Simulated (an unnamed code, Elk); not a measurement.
**AgBr: strain and displacement**

```
Ag Br
1.0
     0.00000    2.88605    2.88605
     2.88605    0.00000    2.88605
     2.88605    2.88605    0.00000
Ag Br
1 1
Direct
  0.50000 0.50000 0.50000
  0.00000 0.00000 0.00000
```

Atom numbers follow the list: Ag1, Br2.

The cell is COD entry 9011682, as deposited and not checked against the literature; nothing was relaxed.

Theory: Elk 11.2.3 with local patches, DFT, PBE, all-electron APW+lo, Dirac cores, scalar-relativistic bands.

Sampling and basis: a Γ-centred 7×7×7 k mesh, Fermi–Dirac smearing of 0.0136 eV, R·Kmax = 8 on the mean sphere radius, lmax = 10, no spin polarisation; the unnamed code's LAPW agrees with Elk's plain run of this crystal within 0.15 eV in the gap (where the two part, Elk's levels and gaps are left out).

Semilocal functionals give too small gaps.

x, y and z are the Cartesian axes of the cell as listed; fractional coordinates follow a strain, and an engineering shear is twice the off-diagonal strain component.

Vzz stands for the principal value of largest size of the field-gradient tensor, whatever its axis.

No spin–orbit coupling: at heavy atoms the gradients can be off by tens of per cent for that reason.

Q: One change gave: Vzz in 10²¹ V/m²: Ag1 0 → 0.44 (η = 0.00), Br2 0 → -1.91 (η = 0.00); gap on the k mesh 0.74 → 0.73 eV. Which change was it?
A. equal xy, yz and zx engineering shear strains of -2 %
B. z strained by +2 % at fixed volume
C. equal xy, yz and zx engineering shear strains of -1 %
D. equal xy, yz and zx engineering shear strains of -3 %
E. equal xy, yz and zx engineering shear strains of +3 %
F. equal xy, yz and zx engineering shear strains of +2 %
G. z strained by +3 % at fixed volume
H. atom 2 (Br) moved by (0.0000, 0.0000, 0.0400) Å

A: A. For z strained by +3 % at fixed volume: Vzz in 10²¹ V/m²: Ag1 0 → 2.18 (η = 0.00), Br2 0 → -4.25 (η = 0.00); gap on the k mesh 0.74 → 0.62 eV. For z strained by +2 % at fixed volume: Vzz in 10²¹ V/m²: Ag1 0 → 1.47 (η = 0.00), Br2 0 → -2.90 (η = 0.00); gap on the k mesh 0.74 → 0.66 eV. For atom 2 (Br) moved by (0.0000, 0.0000, 0.0400) Å: Vzz in 10²¹ V/m²: Ag1 0 → -0.03 (η = 0.00), Br2 0 → 0.01 (η = 0.00); gap on the k mesh 0.74 → 0.74 eV. For equal xy, yz and zx engineering shear strains of -3 %: Vzz in 10²¹ V/m²: Ag1 0 → 0.65 (η = 0.00), Br2 0 → -2.83 (η = 0.00); gap on the k mesh 0.74 → 0.72 eV. For equal xy, yz and zx engineering shear strains of -1 %: Vzz in 10²¹ V/m²: Ag1 0 → 0.23 (η = 0.00), Br2 0 → -0.96 (η = 0.00); gap on the k mesh 0.74 → 0.74 eV. For equal xy, yz and zx engineering shear strains of +2 %: Vzz in 10²¹ V/m²: Ag1 0 → -0.41 (η = 0.00), Br2 0 → 1.96 (η = 0.00); gap on the k mesh 0.74 → 0.72 eV. For equal xy, yz and zx engineering shear strains of +3 %: Vzz in 10²¹ V/m²: Ag1 0 → -0.62 (η = 0.00), Br2 0 → 2.96 (η = 0.00); gap on the k mesh 0.74 → 0.71 eV.

Wall-clock with 2 atoms in the input: unnamed code, 16 s, on one thread of Arm Neoverse N1 or Arm Neoverse V1 (where recorded). Time covers all that its run computed. Some hosts were shared, and the unnamed code was a development build.
